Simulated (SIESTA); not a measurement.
Crystal: CSO.

```
S O C
1.0
     2.60072   -3.62786    0.00000
     2.60072    3.62786    0.00000
    -0.93099    0.00000    4.14162
S O C
1 1 1
Direct
  0.31168 0.31168 0.99850
  0.78374 0.78374 0.43643
  0.58039 0.58039 0.24835
```

The cell comes from a database or a generator and needn't be the stable form of this composition.

Base run:

```yaml
Program: SIESTA 5.4.2
Functional: LDA
Potentials_or_basis: PseudoDojo 0.4 standard (LDA files)
Basis: DZP (energy shift 0.003 Ry)
Grid_cutoff: 800 Ry
Energy_shift: 0.003 Ry
k_mesh: 7 × 7 × 7
Occupations: fermi-dirac, width 0.05 eV
Spin: no spin polarisation
```

Its results: band gap on the k mesh 4.87 eV, indirect (least direct gap 4.93 eV); pressure 0.4 GPa; largest force 1.283 eV/Å.

**Question.** The run is repeated on the same cell with these changes: functional from LDA to PBEsol; potentials or basis from PseudoDojo 0.4 standard (LDA files) to PseudoDojo 0.4 standard (PBEsol files). What comes out?

**Answer.** Band gap on the k mesh 4.96 eV, indirect (least direct gap 5.02 eV); pressure 2.0 GPa; largest force 1.555 eV/Å.

Caveats: the basis of atomic orbitals isn't converged, which shifts pressures, moduli and gaps; forces of over 1 eV/Å show positions far from the minimum, so gaps and moduli don't describe the material at rest.

Not every run made on this cell is shown here.

Wall times with 3 atoms in the input: LDA band structure, 21 s; PBEsol band structure, 24 s. They ran on one thread of Intel Xeon Platinum 8488C (Sapphire Rapids). Launch command of the longer: `siesta < CSO.fdf > CSO.out 2>&1`. The times give a sense of scale, and aren't a controlled comparison. The hosts were shared with other jobs.
